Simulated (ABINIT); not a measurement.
Wanted: the native input for an ABINIT 10.8.3 (patched build) run.

```yaml
Task: equation of state
Functional: rPW86PBE
Potentials_or_basis: JTH PAW PBE v2.0
Cutoff: 599 eV
k_mesh: 7 × 7 × 7
Occupations: fermi-dirac, width 0.05 eV
Spin: no spin polarisation
Fine-grid_cutoff: 1197.3 eV
Exchange_and_correlation_inside_the_PAW_spheres: full angular mesh (pawxcdev 0, this build's default; the released program takes 1)
```

The system is TlBr.

```
Tl Br
1.0
     3.98000    0.00000    0.00000
     0.00000    3.98000    0.00000
     0.00000    0.00000    3.98000
Tl Br
1 1
Direct
  0.00000 0.00000 0.00000
  0.50000 0.50000 0.50000
```

One way to write it, as run:

run.abi

```
# Datasets: one volume each
ndtset 7
getwfk -1
scalecart1 3*0.9795861087
scalecart2 3*0.9864848297
scalecart3 3*0.9932883884
scalecart4 3*1.0000000000
scalecart5 3*1.0066227096
scalecart6 3*1.0131594038
scalecart7 3*1.0196128224

# Pseudopotentials
pp_dirpath "./"
pseudos "Tl.GGA_PBE-JTH.xml, Br.GGA_PBE-JTH.xml"

# Structure
acell 3.98 3.98 3.98 Angstrom
rprim
     1.0000000000     0.0000000000     0.0000000000
     0.0000000000     1.0000000000     0.0000000000
     0.0000000000     0.0000000000     1.0000000000
ntypat 2
znucl 81 35
natom 2
typat 1 2
xred
     0.0000000000     0.0000000000     0.0000000000
     0.5000000000     0.5000000000     0.5000000000

# Plane-wave basis
ecut 22.0
pawecutdg 44.0

# k points
kptopt 1
ngkpt 7 7 7
nshiftk 1
shiftk 0.0 0.0 0.0

# Exchange and correlation
ixc -144130

# Bands and occupations
nband 14
occopt 3
tsmear 0.00183747

# SCF cycle
nstep 100
tolvrs 1.0e-9

# Output
iomode 3
prtwf 1
prtden 0
prteig 0
prtebands 0
enunit 2
```

Potentials or basis: JTH PAW PBE v2.0.

Run with:

```sh
$ abinit run.abi > log 2>&1
```

Results of the run:

```yaml
Equilibrium_volume: "34.77 Å³/atom (rough: see the caveat)"
Bulk_modulus: 20.0 GPa (rough)
```

Caveat: pressures at fixed basis lie under the slope of the energies; the minimum lies near or beyond the end of the volumes run; the PAW data sets were made with another functional, which shifts forces and pressure a little.

Wall time 2.1 min on 1 thread of Arm Neoverse V1, on a shared host, peak memory 0.16 GiB.
